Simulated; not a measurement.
ScB₂: course of a relaxation

Computed with an electronic-structure code, DFT PBE, scalar-relativistic, plane waves, PAW. Settings: 420 eV cutoff, 15×15×12 k-mesh, Gaussian smearing of 0.10 eV, no spin polarisation.

What was changed: biaxial strain in the a-b plane, c and atoms relaxed: +3.0 %.

Input:

```yaml
crystal:
  lattice:
    - [3.237481283, 0.0, 0.0]
    - [-1.6187406415, 2.8037410353, 0.0]
    - [0.0, 0.0, 3.4587650176]
  atoms:
    - { symbol: Sc, position: [0.0, 0.0, 0.0] }
    - { symbol: B, position: [0.3333333333, 0.6666666667, 0.5] }
    - { symbol: B, position: [0.6666666667, 0.3333333333, 0.5] }
basis:
  ecutwfc: 420
kpoints:
  mp_grid: { grid: [15, 15, 12] }
hamiltonian:
  xc: pbe
scf:
  occupations: { method: gaussian, width: 0.1 }
output:
  forces: true
  stress: true
  eigenvalues: true
relax:
  adjacent_minimum: "off"
  f_tol: 0.008
  max_steps: 40
  cell: { stress_tol: 0.05, fix: [a, b, gamma] }
```

F is the free energy. Steps run on the plane waves of an earlier cell, but the last one, and at times one on the way, on a freshly chosen basis, so a repeated geometry can differ a little in energy. The held parts of the cell keep their stress, so P needn't end at zero.

Steps:

```json
{"step": "1", "F − F(1) (eV)": "0.0000", "largest force component (eV/Å)": "0.000", "V (Å³/atom)": "10.465", "P (GPa)": "-8.24"}
{"step": "2", "F − F(1) (eV)": "-0.0009", "largest force component (eV/Å)": "0.000", "V (Å³/atom)": "10.605", "P (GPa)": "-10.13"}
{"step": "3", "F − F(1) (eV)": "-0.0020", "largest force component (eV/Å)": "0.000", "V (Å³/atom)": "10.552", "P (GPa)": "-9.43"}
{"step": "4", "F − F(1) (eV)": "-0.0023", "largest force component (eV/Å)": "0.000", "V (Å³/atom)": "10.552", "P (GPa)": "-9.42"}
```

Relaxed structure:

```
CELL_PARAMETERS angstrom
3.23748 0.00000 0.00000
-1.61874 2.80374 0.00000
0.00000 0.00000 3.48747
ATOMIC_POSITIONS crystal
Sc 0.00000 0.00000 0.00000
B 0.33333 0.66667 0.50000
B 0.66667 0.33333 0.50000
```

It takes space group P6/mmm (No. 191, hexagonal). Conventional cell: a = 3.237 Å, b = 3.237 Å, c = 3.487 Å, α = 90.00°, β = 90.00°, γ = 120.00°. Sc (site symmetry 6/mmm) has 12 B at 2.56 Å as nearest neighbours. Around B (site symmetry -6m2) lie 3 B at 1.87 Å.

The run converged. The run took about 30 core-seconds.